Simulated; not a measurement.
# Calculated gradients around a point defect for GaN with oxygen replacing N

Defect: oxygen replacing N, cell charge +1, 48 atoms; a supercell of GaN (wurtzite type, P6_3mc) built from a structure deposited in the COD, with the ions relaxed around the defect (PBE).

```
Ga O N
1.0
     6.36000    0.00000    0.00000
    -4.77000    8.26188    0.00000
     0.00000    0.00000   10.33200
Ga O N
24 1 23
Direct
  0.16670 0.22230 0.99295
  0.16671 0.22234 0.50335
  0.16601 0.55605 0.00080
  0.16649 0.55598 0.50279
  0.16562 0.88776 0.00083
  0.16583 0.88814 0.50262
  0.66765 0.22348 0.00076
  0.66740 0.22315 0.50303
  0.66800 0.55597 0.00097
  0.66719 0.55563 0.50293
  0.66599 0.88771 0.00106
  0.66646 0.88825 0.50265
  0.33889 0.10649 0.25433
  0.33341 0.11061 0.75152
  0.34042 0.45381 0.25456
  0.33385 0.44516 0.75163
  0.33279 0.77737 0.25225
  0.33342 0.77784 0.75166
  0.82087 0.10647 0.25437
  0.83251 0.11062 0.75156
  0.83389 0.44531 0.25363
  0.83352 0.44469 0.75159
  0.83329 0.77740 0.25290
  0.83332 0.77782 0.75162
  0.16668 0.22223 0.19026
  0.16669 0.22225 0.69145
  0.16553 0.55445 0.18982
  0.16693 0.55557 0.69076
  0.16556 0.88911 0.18981
  0.16682 0.88904 0.69066
  0.66763 0.22345 0.18991
  0.66645 0.22193 0.69097
  0.66598 0.55426 0.18992
  0.66633 0.55547 0.69083
  0.66823 0.88923 0.18998
  0.66680 0.88912 0.69067
  0.33285 0.11168 0.43984
  0.33350 0.11103 0.94203
  0.33248 0.44343 0.43999
  0.33338 0.44454 0.94197
  0.33365 0.77803 0.44011
  0.33353 0.77792 0.94051
  0.83470 0.11173 0.43987
  0.83302 0.11098 0.94206
  0.83347 0.44455 0.44102
  0.83344 0.44455 0.94029
  0.83297 0.77747 0.44056
  0.83314 0.77763 0.94036
```

Atom numbers follow the list; atoms alike are taken as one site, whose name carries the number of the first.

The defect sits at fractional position (0.1667, 0.2222, 0.1903).

All values are calculated (DFT, PBE, plane waves and PAW (field gradients read without the response of the frozen cores, which leaves them typically 4 to 6 % off), scalar-relativistic, 420 eV cutoff, Γ-centred 4×3×3 k-points, Fermi–Dirac smearing 0.01 eV, cell charge +1), not measured.

Conventions: |V_zz| ≥ |V_yy| ≥ |V_xx|, η = (V_xx − V_yy)/V_zz, C_Q = eQV_zz/h.

Moments used: Q(17O) = -25.58 mb; Q(69Ga) = 171.0 mb; Q(14N) = 20.44 mb.

**Question.** What gradients do the nuclei at and around the defect feel?

**Answer.** The run is not spin-polarised.

| site | atoms alike | distance (Å) | to the next image (Å) | V_zz (10²¹ V/m²) | η | C_Q (MHz) |
| --- | --- | --- | --- | --- | --- | --- |
| O | 1 | 0.00 | 6.36 | -0.40 | 0.88 | 0.250 |
| Ga13 | 1 | 2.02 | 4.85 | 10.61 | 0.11 | 43.9 |
| Ga19 | 1 | 2.02 | 4.85 | 10.65 | 0.12 | 44.0 |
| Ga15 | 1 | 2.03 | 6.58 | 11.34 | 0.03 | 46.9 |
| Ga1 | 1 | 2.04 | 6.68 | 12.43 | 0.01 | 51.4 |
| N44 | 1 | 3.15 | 5.49 | 0.57 | 0.31 | 0.284 |
| N30 | 1 | 6.06 | 6.07 | 0.17 | 0.74 | 0.083 |
| Ga18 | 1 | 6.64 | 6.64 | 0.70 | 0.10 | 2.91 |

The nearest sites are listed, then the nearest (where missing) and the farthest of each element: 8 of 48 sites, with |V_zz| up to 1.81 on the others.

In the pure host the sites of Ga and N aren't cubic and carry a gradient already, which isn't given here, so their values aren't the defect's effect alone.

The impurity has 4 Ga at 2.02–2.04 Å; also 1 Ga at 3.23 Å.

The defect repeats with the cell of 48 atoms, so it feels its images. N30 and Ga18 lie about as near to a second image as to the first, so V_zz and η there (zeros too) aren't those beside a lone defect. The shape of the repeated cell lowers the symmetry of the defect's site from 3m to 1, so η and the spread among like neighbours partly reflect the cell. A uniform background compensates the cell's charge. The cell keeps the host's lattice, and with the defect in it the PBE pressure is 8 GPa (in a charged cell this depends on the convention for the mean potential). Where η is near 1 the sign of V_zz means little.

The run behind this (48 atoms in its input) took 2 min (wall time) on 4 threads of AMD EPYC 9R45 (Zen 5), with a peak memory of 4.7 GiB. Command: `dft run input.yaml --threads 4 --pin off --max-ram 8192MiB --backend cpu --events-out ev --progress --plain --runs-dir out`. The machine was shared, so the time is rough. The program was a development build.
